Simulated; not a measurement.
Runs of the program on AlP. It takes space group P6_3mc (No. 186, hexagonal). The conventional cell has a = 3.863 Å, b = 3.863 Å, c = 6.341 Å, α = 90.00°, β = 90.00°, γ = 120.00°. P (site symmetry 3m) has 4 Al at 2.37 to 2.38 Å as nearest neighbours. Al (site symmetry 3m) has 4 P at 2.37 to 2.38 Å as nearest neighbours. Measurements of this composition are mostly on another form, of space group No. 216.

| task | level | cutoff (eV) | gap on the mesh (eV) | pressure (GPa) | V0 of scaled cells (Å³/atom) | B0 (GPa) |
| --- | --- | --- | --- | --- | --- | --- |
| band structure | PBE | 195 | 1.95 | (d) | - | - |
| band structure | LDA | 196 | 1.80 | -1.9 | - | - |
| equation of state | LDA | - | - | - | 20.05 | (a) |
| equation of state | PBEsol | - | - | - | (b) | 87 |
| band structure | r2SCAN | 195 | 2.30 | (c) | - | - |
| band structure | PBEsol | 195 | 1.83 | -0.2 | - | - |

Alike in all rows: potentials or basis all-electron LAPW, scalar-relativistic; no spin polarisation; cell as given; k mesh 8 × 8 × 4; smearing fermi-dirac 0.05 eV; basis error allowed 0.002 eV/atom.

Q: Estimate the missing entries.

A: (a) 90; (b) 20.45; (c) 0.3; (d) 1.6.

Caveats: the cell was scaled at fixed shape and fractional positions, which overstates the stiffness of a crystal with free parameters, most of all of layers and chains (some runs).

Time and hardware: 6 timed runs behind this (inputs of 4 atoms) took 18 s to 6.5 min of wall time each (median 21 s), on 2 threads of Intel Xeon at 2.5 GHz (Skylake/Cascade Lake) or Intel Xeon at 2.7 GHz. Of these: LDA band structure, 18 s; PBEsol equation of state, 6.5 min. The times give a sense of scale, and aren't a controlled comparison. The hosts were shared, and the program was a development build.
